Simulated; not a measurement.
The calculation used DFT PBE, scalar-relativistic, plane waves, PAW.

Settings: cutoff 420 eV, Γ-centred mesh 9×9×4 on the computed 6-atom cell, Gaussian smearing of 0.10 eV; no spin polarisation.

```
CELL_PARAMETERS angstrom
4.17993 0.00000 0.00000
-2.08996 3.61992 0.00000
0.00000 0.00000 12.11967
ATOMIC_POSITIONS crystal
Y 0.00000 0.00000 0.83374
Y 0.00023 0.00751 0.16356
Ga 0.33333 0.66667 0.97212
Ga 0.66667 0.33333 0.02788
I 0.66667 0.33333 0.66841
I 0.33333 0.66667 0.33159
```

Problem. Is this geometry at equilibrium? Which atom feels the largest force?

Solution. It isn't. Atom 2 (Y) feels (0.07, -0.13, 0.35) eV/Å, 0.383 eV/Å in size.

Problem. Give all forces and the stress.

Solution.
| atom | Fx | Fy | Fz |
| --- | --- | --- | --- |
| Y1 | -0.005 | 0.009 | -0.110 |
| Y2 | 0.074 | -0.134 | 0.351 |
| Ga3 | -0.004 | 0.007 | -0.013 |
| Ga4 | -0.043 | 0.074 | -0.107 |
| I5 | 0.000 | 0.000 | 0.008 |
| I6 | -0.022 | 0.043 | -0.129 |
Stress (GPa, compression positive):
```
 0.81 -0.02  0.05
-0.02  0.74 -0.08
 0.05 -0.08  0.41
```

 The cell holds layers, and where no dispersion correction was added their binding is poorly described.

The PBE single point behind this (6 atoms in its input) took 3.3 min on one thread (processor not recorded). The program was a development build.
